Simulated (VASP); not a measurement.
A run of VASP 6.6.1 is set up as follows.

The input INCAR:

```
SYSTEM = PrTe
ALGO = Fast
EDIFF = 1E-6
ENCUT = 520
GGA = PE
ISIF = 2
ISMEAR = -1
ISPIN = 2
LASPH = .TRUE.
LCHARG = .FALSE.
LMAXMIX = 6
LORBIT = 11
LREAL = .FALSE.
LWAVE = .FALSE.
MAGMOM = 3.5 0
NBANDS = 20
NELM = 100
PREC = Accurate
SIGMA = 0.05
```

File KPOINTS:

```
k-points
0
G
  7 7 7
  0 0 0
```

POSCAR

```
PrTe
1.0
    3.9075680000      0.0000000000      0.0000000000
    0.0000000000      3.9075680000      0.0000000000
    0.0000000000      0.0000000000      3.9075680000
Pr Te
1 1
Direct
    0.0000000000      0.0000000000      0.0000000000
    0.5000000000      0.5000000000      0.5000000000
```

Potentials or basis: VASP PAW PBE potentials, release 64 (Pr, Te).

Run with:

```bash
$ cat potpaw_PBE.64/Pr/POTCAR potpaw_PBE.64/Te/POTCAR > POTCAR
$ mpirun -np 1 vasp_std > vasp.out
```

(1) What does it give for the band gap on the k mesh?

(2) Predict the site moments.

## Answers

(1) none (metal or under the smearing width).

(2) Pr +2.37; Te -0.07 μB.

Caveat: the magnetic or orbital state may not be the lowest; spin-orbit coupling is left out, which moves the levels of the heavy elements; without U or exact exchange the f levels are misplaced, which can close gaps and shift moments and volumes.

The PBE single point behind this (2 atoms in its input) needed 76 s of wall time on one MPI rank of Intel Xeon 6975P-C (Granite Rapids). The host was shared with other jobs, which can slow a run.
